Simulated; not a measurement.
# Formation energy and levels of the substitutional impurity La_Al in AlN (P6_3mc)

Aim: at which Fermi levels does La_Al in AlN (P6_3mc) change its charge? The model is a cell of 72 host atoms with 1 Al taken out and 1 La put in.

Program: an electronic-structure code. Level of theory: place-levels on r2SCAN runs: charge-transition levels and formation energies with image-charge correction and potential alignment at the atomic sites; PAW set soft_1. Results are calculated unless marked as measured.

### 1. The structure

The cell holds 72 atoms: 35 Al, 36 N and 1 La. Its edges and angles: a = 9.320 Å, b = 9.320 Å, c = 9.956 Å, α = 90.0°, β = 90.0°, γ = 120.0°. It derives from AlN (space group P6_3mc). Nearest the centre at fractional (0.444, 0.556, 0.500): La34 at 0.00 Å, N11 at 1.89 Å, N43 at 1.89 Å, N35 at 1.89 Å, N40 at 1.90 Å, Al9 at 3.07 Å, Al13 at 3.07 Å, Al41 at 3.07 Å.

Structure file:

```xyz
72
Lattice="9.3196 0.0000 0.0000 -4.6598 8.0710 0.0000 0.0000 0.0000 9.9565" Properties=species:S:1:pos:R:3 pbc="T T T"
Al    1.5533    0.8968    2.4852
Al    0.0000    1.7936    4.9743
N     1.5533    0.8968    4.3848
N     0.0000    1.7936    1.8957
Al    1.5533    0.8968    7.4634
Al    0.0000    1.7936    9.9525
N     1.5533    0.8968    9.3631
N     0.0000    1.7936    6.8739
Al    0.0000    3.5871    2.4852
Al   -1.5533    4.4839    4.9743
N     0.0000    3.5871    4.3848
N    -1.5533    4.4839    1.8957
Al    0.0000    3.5871    7.4634
Al   -1.5533    4.4839    9.9525
N     0.0000    3.5871    9.3631
N    -1.5533    4.4839    6.8739
Al   -1.5533    6.2774    2.4852
Al   -3.1065    7.1742    4.9743
N    -1.5533    6.2774    4.3848
N    -3.1065    7.1742    1.8957
Al   -1.5533    6.2774    7.4634
Al   -3.1065    7.1742    9.9525
N    -1.5533    6.2774    9.3631
N    -3.1065    7.1742    6.8739
Al    4.6598    0.8968    2.4852
Al    3.1065    1.7936    4.9743
N     4.6598    0.8968    4.3848
N     3.1065    1.7936    1.8957
Al    4.6598    0.8968    7.4634
Al    3.1065    1.7936    9.9525
N     4.6598    0.8968    9.3631
N     3.1065    1.7936    6.8739
Al    3.1065    3.5871    2.4852
La    1.5533    4.4839    4.9743
N     3.1065    3.5871    4.3848
N     1.5533    4.4839    1.8957
Al    3.1065    3.5871    7.4634
Al    1.5533    4.4839    9.9525
N     3.1065    3.5871    9.3631
N     1.5533    4.4839    6.8739
Al    1.5533    6.2774    2.4852
Al    0.0000    7.1742    4.9743
N     1.5533    6.2774    4.3848
N     0.0000    7.1742    1.8957
Al    1.5533    6.2774    7.4634
Al    0.0000    7.1742    9.9525
N     1.5533    6.2774    9.3631
N     0.0000    7.1742    6.8739
Al    7.7663    0.8968    2.4852
Al    6.2130    1.7936    4.9743
N     7.7663    0.8968    4.3848
N     6.2130    1.7936    1.8957
Al    7.7663    0.8968    7.4634
Al    6.2130    1.7936    9.9525
N     7.7663    0.8968    9.3631
N     6.2130    1.7936    6.8739
Al    6.2130    3.5871    2.4852
Al    4.6598    4.4839    4.9743
N     6.2130    3.5871    4.3848
N     4.6598    4.4839    1.8957
Al    6.2130    3.5871    7.4634
Al    4.6598    4.4839    9.9525
N     6.2130    3.5871    9.3631
N     4.6598    4.4839    6.8739
Al    4.6598    6.2774    2.4852
Al    3.1065    7.1742    4.9743
N     4.6598    6.2774    4.3848
N     3.1065    7.1742    1.8957
Al    4.6598    6.2774    7.4634
Al    3.1065    7.1742    9.9525
N     4.6598    6.2774    9.3631
N     3.1065    7.1742    6.8739
```

Known beforehand: the electronic dielectric constant, (4.49, 4.49, 4.72), and the static one, (8.15, 8.15, 9.65), computed on the host (DFPT, PBEsol, on the r2SCAN cell), and a cell off the functional's own equilibrium shifts the ionic part.

The cell's shortest repeat is 9.3 Å.

### 2. Charge states

A transition level is the Fermi level at which two charge states cost the same, so each charge needs its own total energy, at its own relaxed structure.

Random displacements of about 0.05 Å break the site symmetry at the start, so that the relaxation can reach a distorted minimum if there is one. Forces are taken at one point at (¼, ¼, ¼). The cell holds 1 electron more than the neutral one, with a uniform background that keeps it neutral on the whole. The electron count is odd, so at least one spin is unpaired; this run locks the moment at 1 μB.

The sampling was tested on the host first: at the k-points planned (1x1x1 shifted 0.25 0.25 0.25) its energy lies -0.014 eV an atom from the dense-mesh value, under the bound of 0.02 eV set for this test; that bounds the host's error, not the defect's.

One state's input; the others differ in charge, spin, start and seed, and in occupations where the table says so.

Input file qm1_M1.relax/input.yaml:

```yaml
crystal:
  lattice:
    - [3.10652185, 3.0e-08, 0.0]
    - [-1.55326095, 2.69032682, 0.0]
    - [0.0, 0.0, 4.97823886]
  atoms:
    - { symbol: Al, position: [0.66666667, 0.33333333, 0.49920333] }
    - { symbol: Al, position: [0.33333333, 0.66666667, 0.99920333] }
    - { symbol: "N", position: [0.66666667, 0.33333333, 0.88079667] }
    - { symbol: "N", position: [0.33333333, 0.66666667, 0.38079667] }
  supercell: [3, 3, 2]
  defects: [{ substitution: { at: 33, symbol: La } }]
total_charge: -1
basis:
  ecutwfc: 500
  xc_grid: 2
hamiltonian:
  xc: r2scan
  pseudopotentials: { kind: paw, paw: { folder: soft_1 } }
kpoints:
  mp_grid: { grid: [1, 1, 1], shift: [0.25, 0.25, 0.25] }
magnetization:
  spin_polarized: true
  initial_magnetization: 1
  spin_locking: { lock_magnetization: hard }
scf:
  occupations: { method: fixed }
  max_iter: 80
output:
  forces: true
  charged_corrections: { epsilon: [4.49, 4.49, 4.72], static_epsilon: [8.15, 8.15, 9.65] }
relax:
  f_tol: 0.02
  max_steps: 80
  random_displacement: { amplitude: 0.05, seed: 510 }
checkpoint:
  write: "../qm1_M1.relax.run"
  compress: false
  write_wavefunctions: true
  write_every: 100000
```

On the command line:

```console
dft run input.yaml --threads 4 --pin off --max-ram 7536MiB --backend cpu --events-out ev --progress --plain --runs-dir out
```

Defect states can disperse in a cell of this size, so the energy is taken again at a 2×2×2 shifted mesh, on the relaxed structure.

The run of this state that the levels use, under r2SCAN:

Input file qm1_M1.point/input.yaml:

```yaml
crystal:
  checkpoint: "../qm1_M1.relax.run"
  host: checkpoint
total_charge: -1
basis:
  ecutwfc: 500
  xc_grid: 2
hamiltonian:
  xc: r2scan
  pseudopotentials: { kind: paw, paw: { folder: soft_1 } }
kpoints:
  mp_grid: { grid: [2, 2, 2], shift: [0.5, 0.5, 0.5] }
magnetization:
  spin_polarized: true
  initial_magnetization: 1
  spin_locking: { lock_magnetization: hard }
scf:
  occupations: { method: fermi_dirac, width: 0.01 }
  max_iter: 80
output:
  forces: true
  eigenvalues: true
  charged_corrections:
    epsilon: [4.49, 4.49, 4.72]
    static_epsilon: [8.15, 8.15, 9.65]
    defect_position: [0.444444, 0.555556, 0.499602]
  eigenstates: { localisation: true }
  populations: true
  efg: {}
  band_densities: [{ bands: [v1, v1] }, { bands: [c1, c1] }]
  write_density: true
  write_potential: true
  volumetric_format: npy
checkpoint:
  read: "../qm1_M1.relax.run"
  write: "../qm1_M1.point.run"
  compress: false
  write_wavefunctions: false
  write_every: 100000
```

On the command line:

```console
dft run input.yaml --threads 4 --pin off --max-ram 7536MiB --backend cpu --events-out ev --progress --plain --runs-dir out
```

Relaxations under r2SCAN at one point at (¼, ¼, ¼); times on 4 threads of Arm Neoverse V1, shared host:

```
charge  moment (μB)  occupations    outcome  steps  largest displacement against the far atoms (Å)     time
    −1            1        fixed  converged     11                                            0.51  6.4 min
     0            0        fixed  converged      9                                            0.48    2 min
    +1            1        fixed  converged     18                                            0.51   11 min
```

Single points under r2SCAN at a 2×2×2 shifted mesh; times on 4 threads of Arm Neoverse V1, shared host:

```csv
charge,moment (μB),occupations,outcome,time
−1,1,fermi-dirac,converged,3.9 min
0,0,fermi-dirac,converged,80 s
+1,1,fermi-dirac,converged,3.5 min
```

Distances (Å) from La34 to the nearest atoms after relaxation with r2SCAN:

```
charge  moment (μB)      1.      2.      3.      4.       5.       6.
    −1            1  N 2.26  N 2.26  N 2.31  N 2.35  Al 3.07  Al 3.07
     0            0  N 2.23  N 2.25  N 2.25  N 2.32   N 3.10  Al 3.15
    +1            1  N 2.22  N 2.25  N 2.25  N 2.29   N 3.02  Al 3.07
```

### 3. place-levels, r2SCAN

A charged cell interacts with its images and the background, and its potential has another zero than the host's. place-levels removes the first by a point-charge model, screened by the static dielectric constant since the ions have relaxed around the charge, and the second by comparing potentials at atoms far from the defect.

The host is a run of the defect-free crystal in the same cutoffs, grids and k-points, so that basis and sampling errors cancel in part in the differences. The host is run in a cell of 8 atoms on a matching mesh. Its band edges are searched through the zone by a band path, so the gap is smaller than, or equal to, that on the mesh. Chemical potentials are energies per atom of Al (fcc) and La (dhcp), run with the same functional and cutoff.

Input file levels.point.yaml:

```yaml
host:
  run: host.point.run
states: [qm1_M1.point.run, q0.point.run, qp1_M1.point.run]
geometry_from:
  qm1_M1.point.run: qm1_M1.relax.run
  q0.point.run: q0.relax.run
  qp1_M1.point.run: qp1_M1.relax.run
  host.point.run: host.relax.run
chemical_potentials:
  Al:
    energy: -540.418346
    dataset: <sha256 of the dataset>
  La:
    energy: -6264.872275
    dataset: "<sha256 of the dataset>"
epsilon: [4.49, 4.49, 4.72]
static_epsilon: [8.15, 8.15, 9.65]
vertical:
  - { from: qm1_M1.point.run, to: qm1_M1.point_neutral.run }
  - { from: qp1_M1.point.run, to: qp1_M1.point_neutral.run }
```

On the command line:

```console
dft place-levels levels.point.yaml -- --threads 4 --pin off --max-ram 7536MiB
```

Wall time 0.37 s (4 threads of Arm Neoverse V1, shared host).

Then come: effect of the sampling.

**Question.** What will these runs give for the gap of the host and level (plus 1/0)?

Of the charges placed (−1, 0 and +1), the lowest changes at 0.32 eV (+1/0) above the valence top, in a gap of 4.88 eV. (+1/0) lies nearer to a band edge than the share of the finite-size correction in it (0.65 eV), and that correction holds for a localised charge alone. Charges above +1 were not placed, so these runs say nothing of levels that involve them.

- gap of the host: 4.88 eV (r2SCAN)
- level (plus 1/0): 0.32 eV above the valence top
- level (0/minus 1): 5.18 eV above the valence top, past the conduction bottom
- lowest of the charges placed, just above the valence top (0.02 eV): +1
- lowest of the charges placed, just below the conduction bottom (0.02 eV): 0
- lowest formation energy at mid-gap of the charges run, elemental references: 3.70 eV

States placed: +1 at 1 μB; 0 at 0 μB; −1 at 1 μB. Other spin states or structures, where not listed, weren't placed. La is taken at its element; compounds, which aren't counted here, bound the chemical potentials and would shift these formation energies. Going from one point at (¼, ¼, ¼) to a 2×2×2 shifted mesh moves the levels that carry no band-filling term by up to 0.06 eV and formation energies against the elements by up to 0.21 eV. The program doubts the alignment of potentials for at least one state, a sign that the cell is small. What this leaves open: r2SCAN makes the gap too small and tends to spread out bound carriers; where a gas molecule sets a chemical potential or the host's formation energy, its binding is uncorrected; spin–orbit coupling, which can matter with heavy atoms, is left out; force components of up to 0.25 eV/Å remain in a run at the final settings.

[Logs are printed without paths, hosts, clocks, repeated set-up lines and the standing remarks that a program may print on its own settings, such as how far it seeks lower states.]

[Hosts, paths, dates, database ids (printed as entryN), source tags and the programs' standing remarks are cut or masked in the printed files.]

[Where a table of states has a column of steps, it counts the stored structures, which are thinned; the runs took as many ionic steps or more.]

[A defect's name tells the site on which it was built; relaxed atoms can leave that site.]

[For some hosts the program warned that the k-mesh of the response run may be too coarse for force constants and the static dielectric constant; such warnings are not shown here.]
